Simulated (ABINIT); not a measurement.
# ZrN (P6_3/mmc) in ABINIT: equation of state

How stiff is ZrN in PBE, and what volume does it want? The cell is scaled to several volumes.

Program: ABINIT 10.8.3 (patched build). These are calculated values, not measurements. Logs are shortened: lines on timing, memory, paths and dates and some standing lists are left out, and cuts for length are marked. The log counts tension as positive stress, the text compression.

## Step 1: The crystal as given

It takes space group P6_3/mmc (No. 194, hexagonal). Conventional cell: a = 3.187 Å, b = 3.187 Å, c = 5.490 Å, α = 90.00°, β = 90.00°, γ = 120.00°. Zr (site symmetry -6m2) has 6 N at 2.30 Å as nearest neighbours. N (site symmetry -3m) has 6 Zr at 2.30 Å as nearest neighbours.

The cell comes from a database or a generator and needn't be the stable form of this composition.

## Step 2: Equation of state, PBE

File run.abi:

```
# Datasets: one volume each
ndtset 7
getwfk -1
scalecart1 3*0.9795861087
scalecart2 3*0.9864848297
scalecart3 3*0.9932883884
scalecart4 3*1.0000000000
scalecart5 3*1.0066227096
scalecart6 3*1.0131594038
scalecart7 3*1.0196128224

# Pseudopotentials
pp_dirpath "./"
pseudos "Zr.GGA_PBE-JTH.xml, N.GGA_PBE-JTH.xml"

# Structure
acell 3*1.0
rprim
     6.0230223041     0.0000000000     0.0000000000
    -3.0115111522     5.2160903229     0.0000000000
     0.0000000000     0.0000000000    10.3749204933
ntypat 2
znucl 40 7
natom 4
typat 1 1 2 2
xred
     0.6666666667     0.3333333333     0.7500000000
     0.3333333333     0.6666666667     0.2500000000
     0.0000000000     0.0000000000     0.5000000000
     0.0000000000     0.0000000000     0.0000000000

# Plane-wave basis
ecut 26.0
pawecutdg 48.0

# k points
kptopt 1
ngkpt 10 10 5
nshiftk 1
shiftk 0.0 0.0 0.0

# Exchange and correlation
ixc 11

# Bands and occupations
nband 21
occopt 3
tsmear 0.05 eV

# SCF cycle
nstep 100
tolvrs 1.0e-9

# Output
iomode 3
prtwf 1
prtden 0
prteig 0
prtebands 0
```

Potentials or basis: JTH PAW PBE v2.0.

On the command line:

```bash
$ abinit run.abi > log 2>&1
```

run.abo:

```text
.Version 10.8.3 of ABINIT
 DATASET    1 : space group P6_3/m m c (#194); Bravais hP (primitive hexag.)
================================================================================
 Values of the parameters that define the memory need for DATASET  1.
     intxc =       0    ionmov =       0      iscf =      17    lmnmax =      18
     lnmax =       6     mgfft =      48  mpssoang =       3    mqgrid =    3170
     natom =       4  nloc_mem =       2    nspden =       1   nspinor =       1
    nsppol =       1      nsym =      24    n1xccc =       1    ntypat =       2
    occopt =       3   xclevel =       2
       mpw =        1957          nfft =       43200          nkpt =          42
 PAW method is used; the additional fine FFT grid is defined by:
   mgfftf=        64    nfftf =    102400
================================================================================
================================================================================
[... 71 lines left out ...]
 DATASET    7 : space group P6_3/m m c (#194); Bravais hP (primitive hexag.)
================================================================================
 Values of the parameters that define the memory need for DATASET  7.
     intxc =       0    ionmov =       0      iscf =      17    lmnmax =      18
     lnmax =       6     mgfft =      50  mpssoang =       3    mqgrid =    3300
     natom =       4  nloc_mem =       2    nspden =       1   nspinor =       1
    nsppol =       1      nsym =      24    n1xccc =       1    ntypat =       2
    occopt =       3   xclevel =       2
       mpw =        2213          nfft =       45000          nkpt =          42
 PAW method is used; the additional fine FFT grid is defined by:
   mgfftf=        72    nfftf =    115200
================================================================================
================================================================================

--------------------------------------------------------------------------------
------------- Echo of variables that govern the present computation ------------
--------------------------------------------------------------------------------
 -outvars: echo values of preprocessed input variables --------
            acell      1.0000000000E+00  1.0000000000E+00  1.0000000000E+00 Bohr
              amu      9.12240000E+01  1.40067400E+01
             ecut      2.60000000E+01 Hartree
           getwfk          -1
              ixc          11
           jdtset        1    2    3    4    5    6    7
         kptrlatt       10    0    0      0   10    0      0    0    5
          kptrlen1     5.08156400E+01
          kptrlen2     5.11735084E+01
          kptrlen3     5.15264403E+01
          kptrlen4     5.18746025E+01
          kptrlen5     5.22181529E+01
          kptrlen6     5.25572413E+01
          kptrlen7     5.28920098E+01
            natom           4
            nband          21
           ndtset           7
            ngfft1         30      30      48
            ngfft2         30      30      48
            ngfft3         30      30      48
            ngfft4         30      30      48
            ngfft5         30      30      48
            ngfft6         30      30      50
            ngfft7         30      30      50
          ngfftdg1         40      40      64
          ngfftdg2         40      40      64
          ngfftdg3         40      40      72
          ngfftdg4         40      40      72
          ngfftdg5         40      40      72
          ngfftdg6         40      40      72
          ngfftdg7         40      40      72
             nkpt          42
            nstep         100
             nsym          24
           ntypat           2
           occopt           3
        pawecutdg      4.80000000E+01 Hartree
         pawxcdev           0
           prtden           0
        prtebands           0
           prteig           0
            rprim1     5.9000689815E+00  0.0000000000E+00  0.0000000000E+00
                      -2.9500344909E+00  5.1096096220E+00  0.0000000000E+00
                       0.0000000000E+00  0.0000000000E+00  1.0163127994E+01
            rprim2     5.9416201319E+00  0.0000000000E+00  0.0000000000E+00
                      -2.9708100661E+00  5.1455939739E+00  0.0000000000E+00
                       0.0000000000E+00  0.0000000000E+00  1.0234701676E+01
            rprim3     5.9825981177E+00  0.0000000000E+00  0.0000000000E+00
                      -2.9912990590E+00  5.1810819506E+00  0.0000000000E+00
                       0.0000000000E+00  0.0000000000E+00  1.0305288057E+01
            rprim4     6.0230223041E+00  0.0000000000E+00  0.0000000000E+00
                      -3.0115111522E+00  5.2160903229E+00  0.0000000000E+00
                       0.0000000000E+00  0.0000000000E+00  1.0374920493E+01
            rprim5     6.0629110317E+00  0.0000000000E+00  0.0000000000E+00
                      -3.0314555160E+00  5.2506349744E+00  0.0000000000E+00
                       0.0000000000E+00  0.0000000000E+00  1.0443630579E+01
            rprim6     6.1022816867E+00  0.0000000000E+00  0.0000000000E+00
                      -3.0511408435E+00  5.2847309617E+00  0.0000000000E+00
                       0.0000000000E+00  0.0000000000E+00  1.0511448261E+01
            rprim7     6.1411507709E+00  0.0000000000E+00  0.0000000000E+00
                      -3.0705753856E+00  5.3183925760E+00  0.0000000000E+00
                       0.0000000000E+00  0.0000000000E+00  1.0578401966E+01
          spgroup         194
           tolvrs      1.00000000E-09
           tsmear      1.83746611E-03 Hartree
            typat      1  1  2  2
           useylm           1
           xangst1     1.5610910228E+00  9.0129632225E-01  4.0335717917E+00
                      -5.1837473649E-11  1.8025926445E+00  1.3445239306E+00
                       0.0000000000E+00  0.0000000000E+00  2.6890478612E+00
                       0.0000000000E+00  0.0000000000E+00  0.0000000000E+00
           xangst2     1.5720849837E+00  9.0764368856E-01  4.0619781627E+00
                      -5.2202591099E-11  1.8152873771E+00  1.3539927209E+00
                       0.0000000000E+00  0.0000000000E+00  2.7079854418E+00
                       0.0000000000E+00  0.0000000000E+00  0.0000000000E+00
           xangst3     1.5829272918E+00  9.1390349807E-01  4.0899926907E+00
                      -5.2562538468E-11  1.8278069961E+00  1.3633308969E+00
                       0.0000000000E+00  0.0000000000E+00  2.7266617938E+00
                       0.0000000000E+00  0.0000000000E+00  0.0000000000E+00
           xangst4     1.5936230709E+00  9.2007870901E-01  4.1176286147E+00
                      -5.2917668260E-11  1.8401574180E+00  1.3725428716E+00
                      -2.9487950431E-17 -5.1074628360E-17  2.7450857431E+00
                      -2.9487950431E-17 -5.1074628360E-17  6.0953147932E-16
           xangst5     1.6041771737E+00  9.2617212310E-01  4.1448984733E+00
[... 24 lines left out ...]
                      -9.9999900234E-11  3.4773935486E+00  2.5937301233E+00
                      -5.5724150329E-17 -9.6517059583E-17  5.1874602467E+00
                      -5.5724150329E-17 -9.6517059583E-17  1.1518475610E-15
            xcart5     3.0314555158E+00  1.7502116581E+00  7.8327229341E+00
                      -1.0066233847E-10  3.5004233162E+00  2.6109076447E+00
                      -1.1218639040E-16  1.9431252808E-16  5.2218152894E+00
                      -1.1218639040E-16  1.9431252808E-16  0.0000000000E+00
            xcart6     3.0511408433E+00  1.7615769872E+00  7.8835861961E+00
                      -1.0131619092E-10  3.5231539745E+00  2.6278620654E+00
                      -5.6457446925E-17 -9.7787166544E-17  5.2557241307E+00
                      -5.6457446925E-17 -9.7787166544E-17  0.0000000000E+00
            xcart7     3.0705753854E+00  1.7727975253E+00  7.9338014748E+00
                      -1.0196194651E-10  3.5455950507E+00  2.6446004916E+00
                      -2.2726823278E-16  0.0000000000E+00  5.2892009832E+00
                      -2.2726823278E-16  0.0000000000E+00  1.4680481783E-16
             xred      6.6666666667E-01  3.3333333333E-01  7.5000000000E-01
                       3.3333333333E-01  6.6666666667E-01  2.5000000000E-01
                       0.0000000000E+00  0.0000000000E+00  5.0000000000E-01
                       0.0000000000E+00  0.0000000000E+00  0.0000000000E+00
            znucl       40.00000    7.00000

================================================================================

 chkinp: Checking input parameters for consistency, jdtset=   1.

 chkinp: Checking input parameters for consistency, jdtset=   2.
[... 52 lines left out ...]
- pspini: atom type   2  psp file is ./N.GGA_PBE-JTH.xml
 Pseudopotential format is: paw10
 basis_size (lnmax)=  4 (lmn_size=  8), orbitals=   0   0   1   1
 Spheres core radius: rc_sph= 1.20497474
 Shapefunction is SIN type: shapef(r)=[sin(pi*r/rshp)/(pi*r/rshp)]**2
 Radius for shape functions =  1.00243812
 Compensation charge density is not taken into account in XC energy/potential

   1.27110389E+03                                ecore*ucvol(ha*bohr**3)
--------------------------------------------------------------------------------

[... 1483 lines left out ...]
-Cartesian components of stress tensor (GPa)         [Pressure= -1.2113E+01 GPa]
- sigma(1 1)=  1.19580711E+01  sigma(3 2)=  0.00000000E+00
- sigma(2 2)=  1.19580711E+01  sigma(3 1)=  0.00000000E+00
- sigma(3 3)=  1.24215245E+01  sigma(2 1)=  9.35305340E-09

== END DATASET(S) ==============================================================
================================================================================

 -outvars: echo values of variables after computation  --------
            acell      1.0000000000E+00  1.0000000000E+00  1.0000000000E+00 Bohr
           etotal1    -1.1532401202E+02
           etotal2    -1.1532733587E+02
           etotal3    -1.1532929662E+02
           etotal4    -1.1533003963E+02
           etotal5    -1.1532968367E+02
           etotal6    -1.1532833567E+02
           etotal7    -1.1532609184E+02
            fcart1    -1.1409380261E-28  3.0301160320E-28 -0.0000000000E+00
                       1.5973132366E-28 -3.8205810838E-28 -0.0000000000E+00
                      -2.2818760523E-29  3.9523252591E-29 -0.0000000000E+00
                      -2.2818760523E-29  3.9523252591E-29 -0.0000000000E+00
            fcart2    -0.0000000000E+00  1.0465828578E-28 -0.0000000000E+00
                      -0.0000000000E+00 -3.1397485734E-28 -0.0000000000E+00
                      -0.0000000000E+00  1.0465828578E-28 -0.0000000000E+00
                      -0.0000000000E+00  1.0465828578E-28 -0.0000000000E+00
            fcart3    -4.5007957582E-28 -2.5985356427E-28 -0.0000000000E+00
                       4.5007957582E-28  2.5985356427E-28 -0.0000000000E+00
[... 66 lines left out ...]
                      -5.2917668260E-11  1.8401574180E+00  1.3725428716E+00
                      -2.9487950431E-17 -5.1074628360E-17  2.7450857431E+00
                      -2.9487950431E-17 -5.1074628360E-17  6.0953147932E-16
           xangst5     1.6041771737E+00  9.2617212310E-01  4.1448984733E+00
                      -5.3268215479E-11  1.8523442462E+00  1.3816328244E+00
                      -5.9366481133E-17  1.0282576158E-16  2.7632656488E+00
                      -5.9366481133E-17  1.0282576158E-16  0.0000000000E+00
           xangst6     1.6145942004E+00  9.3218639627E-01  4.1718141523E+00
                      -5.3614219293E-11  1.8643727925E+00  1.3906047174E+00
                      -2.9875994278E-17 -5.1746740019E-17  2.7812094349E+00
                      -2.9875994278E-17 -5.1746740019E-17  0.0000000000E+00
           xangst7     1.6248785172E+00  9.3812404932E-01  4.1983869334E+00
                      -5.3955938434E-11  1.8762480986E+00  1.3994623111E+00
                      -1.2026516947E-16  0.0000000000E+00  2.7989246223E+00
                      -1.2026516947E-16  0.0000000000E+00  7.7685763996E-17
             xred      6.6666666667E-01  3.3333333333E-01  7.5000000000E-01
                       3.3333333333E-01  6.6666666667E-01  2.5000000000E-01
                       0.0000000000E+00  0.0000000000E+00  5.0000000000E-01
                       0.0000000000E+00  0.0000000000E+00  0.0000000000E+00
 Calculation completed.
```

Run time: 7.3 min. Hardware: 1 thread of Arm Neoverse V1, shared host; peak memory 0.21 GiB.

Results:

| Property | Result |
| --- | --- |
| Equilibrium volume | 12.11 Å³/atom |
| Bulk modulus at fixed shape and positions | 245 GPa |
| Pressure derivative of the bulk modulus | 4.2 |

Energy against volume, from the lowest point:
```tsv
volume (Å³/atom)	energy (meV/atom)
11.351	41.00
11.592	18.39
11.834	5.05
12.075	0.00
12.317	2.42
12.558	11.59
12.800	26.86
```

Caveat: pressures at fixed basis lie under the slope of the energies; the cell was scaled at fixed shape and fractional positions, which overstates the stiffness of a crystal with free parameters, most of all of layers and chains.
